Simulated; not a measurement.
Here is a calculation.

The input input.yaml:

```yaml
crystal:
  lattice:
    - [4.0, 0.0, 0.0]
    - [0.0, 4.0, 0.0]
    - [0.0, 0.0, 4.0]
  atoms:
    - { symbol: Pt, position: [0.5, 0.5, 0.0] }
    - { symbol: Pt, position: [0.5, 0.0, 0.5] }
    - { symbol: Pt, position: [0.0, 0.5, 0.5] }
    - { symbol: Sn, position: [0.0, 0.0, 0.0] }
hamiltonian:
  xc: pbesol
  pseudopotentials: { kind: paw }
kpoints:
  mp_grid: { grid: [7, 7, 7] }
scf:
  occupations: { method: fermi_dirac, width: 0.05 }
output:
  forces: true
  stress: true
  eigenvalues: true
relax:
  f_tol: 0.01
  max_steps: 40
  cell: { stress_tol: 0.05, p_target: 5.0 }
```

Potentials or basis: built-in PAW.

Command:

```sh
$ dft run input.yaml --threads 2 --pin off --max-ram 5632MiB --backend cpu --events-out ev --progress --plain --runs-dir out
```

(1) Estimate the relaxed cell.

(2) What does it give for the relaxed volume?

(3) What does it give for the space group after relaxing (to 0.05 Å)?

Results:

(1) a = 3.979 Å, b = 3.979 Å, c = 3.979 Å, α = 90.00°, β = 90.00°, γ = 90.00°.

(2) 15.74 Å³/atom.

(3) Pm-3m (No. 221).

Caveat: the PAW data sets come from PBE, with cores solved anew for the run's functional, which leaves a small shift of forces and pressure.

Timing: the PBEsol cell relaxation behind this (4 atoms in its input) took 4.4 s of wall time on 2 threads of Intel Xeon 6975P-C (Granite Rapids), with a peak memory of 0.41 GiB. The host was shared, and the program was a development build.
